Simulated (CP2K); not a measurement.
# SiO2 in CP2K: the effect of dispersion

SiO2:

```xyz
9
Lattice="5.2839 0.0000 0.0000 -0.6984 5.2376 0.0000 -0.6984 -0.7978 5.1764" Properties=species:S:1:pos:R:3 pbc="T T T"
Si    0.6533    2.0478    3.7046
Si    1.9435    3.5215    1.4718
Si    3.2337    1.0903    2.5882
O     1.2968    3.4907    0.0000
O     3.2887   -0.2661    1.7264
O    -0.6984    1.2151    3.4500
O     3.0832    2.3719    1.6021
O     1.9435    1.0701    3.5744
O     0.8038    3.2177    2.5882
```

The cell comes from a database or a generator and needn't be the stable form of this composition.

Alike in all runs:

| Item | Value |
| --- | --- |
| Program | CP2K 2026.2 |
| Task | single point |
| Functional | PBE |
| Potentials or basis | POTENTIAL_UZH Si GTH-PBE-q4, O GTH-PBE-q6; DZVP-MOLOPT-PBE-GTH basis |
| Density cutoff | 8163 eV |
| k mesh | 4 × 4 × 4 |
| Occupations | fermi-dirac, width 0.05 eV |
| Spin | no spin polarisation |

```tsv
dispersion	pressure (GPa)	largest force (eV/Å)
none	4.0	0.39
D2	3.4	0.44
D3	?	?
D3(BJ)	2.9	0.40
D4	2.7	0.39
rVV10	3.6	0.43
D3(BJ)+ATM	2.9	0.40
```

Question: What does the run with dispersion D3 give?

Answer: Pressure 3.2 GPa; largest force 0.42 eV/Å.

Caveats: the basis of atomic orbitals isn't converged, which shifts pressures, moduli and gaps.

Time and hardware: 7 timed runs behind this (inputs of 9 atoms) took 57 s to 2 min of wall time each (median 61 s), on 2 MPI ranks of Intel Xeon Platinum 8259CL (Skylake/Cascade Lake). Among them: PBE+D2 single point, 57 s; PBE single point, 64 s. The times give a sense of scale, and aren't a controlled comparison. The hosts were shared with other jobs, which can slow a run.
